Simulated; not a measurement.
# Computed properties of AlCr$_{3}$B$_{4}$

```
CELL_PARAMETERS angstrom
2.95560 0.00000 0.00000
0.00000 2.97780 0.00000
0.00000 0.00000 8.05390
ATOMIC_POSITIONS crystal
Al 0.50000 0.50000 0.50000
Cr 0.50000 0.00000 0.00000
Cr 0.00000 0.00000 0.29923
Cr 0.00000 0.00000 0.70077
B 0.00000 0.50000 0.10770
B 0.00000 0.50000 0.89230
B 0.50000 0.50000 0.22140
B 0.50000 0.50000 0.77860
```

Atoms are numbered in the order listed.

The geometry is COD entry 4343328, unchecked; take it as a test cell.

Methods: DFT, PBE, all-electron LAPW, scalar-relativistic; DFT, PBE, PAW with the program's default frozen-core files, scalar-relativistic.

For LAPW: a Γ-centred 12×11×5 k mesh, Fermi–Dirac smearing of 0.03 eV, basis error target 1 meV/atom, spin-polarised from start moments Cr2 3, Cr3 3, Cr4 3 μB (the moments died away, and the run ended non-magnetic). PAW takes a cutoff of 420 eV at this cell. The runs share mesh, smearing and spin set-up. Values come from LAPW unless marked.

```
Pressure at this cell                                                                                                  : -4.44 GPa
Band gap                                                                                                               : none: bands cross the Fermi level, a metal
Stress xx, yy, zz (compression positive)                                                                               : -4.62, -6.99, -1.71 GPa
Largest force                                                                                                          : 0.402 eV/Å on Cr3
Density of states at the Fermi level (0.2 eV bin)                                                                      : 4.04 states/eV per cell
Löwdin charges (with 0.17 e of the cell spilling out of the atomic basis, so their sizes and signs hang on that basis) : Al1 0.20, Cr2 0.64, Cr3 0.38, B5 -0.32, B7 -0.40 e
Bader charges (from the PAW run)                                                                                       : Al1 +1.51, Cr2 +1.01, Cr3 +0.35, B5 -0.57, B7 -1.05 e
Volume per atom                                                                                                        : 8.86 Å³
```

Of two timed runs behind this (inputs of 8 atoms), the shorter took 64 s of wall time and the longer 3.3 min, on 4 threads (processor not recorded). The program was a development build.
